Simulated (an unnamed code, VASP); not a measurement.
One calculation of ZrS, two programs

```
Zr S
1.0
     0.00000    2.62500    2.62500
     2.62500    0.00000    2.62500
     2.62500    2.62500    0.00000
Zr S
1 1
Direct
  0.00000 0.00000 0.00000
  0.50000 0.50000 0.50000
```

Alike in both runs: task single point; functional PBE; k mesh 6 × 6 × 6; occupations fermi-dirac, width 0.04 eV; no spin polarisation.

|  | VASP | unnamed code |
| --- | --- | --- |
| version | VASP 6.6.1 | unnamed code |
| potentials or method | VASP PAW PBE potentials, release 64 (Zr_sv, S), cutoff 520 eV | all-electron LAPW, scalar-relativistic |

```tsv
	VASP	unnamed code	unnamed code less VASP
gap on the k mesh at the Fermi level (eV)	none	none	-
pressure (GPa)	-1.3	-1.3	+0.02
```

A gap of «none» marks a metal or a gap that the smearing closes. The unnamed code ran all-electron here, so the differences hold the error of VASP's frozen core and of both bases.

Caveats: the k mesh is thin for a metal, which can move the energy by tens of meV per atom (unnamed code).

Cost of the runs:

|  | VASP | unnamed code |
| --- | --- | --- |
| wall time | not given | 3.5 s |
| run on | 1 core | 1 thread |
| processor | Intel Xeon Platinum 8488C (Sapphire Rapids) | Arm Neoverse V1 |
| launch command | `mpirun -np 1 vasp_std > vasp.out` | `dft run input.yaml --threads 1 --pin off --max-ram 2560MiB --backend cpu --events-out ev --progress --plain --runs-dir out` |

Each time is that of a single run on a shared host, so it is rough. A time includes anything else that the run computed. The unnamed code was a development build. These times show the scale of the cost.
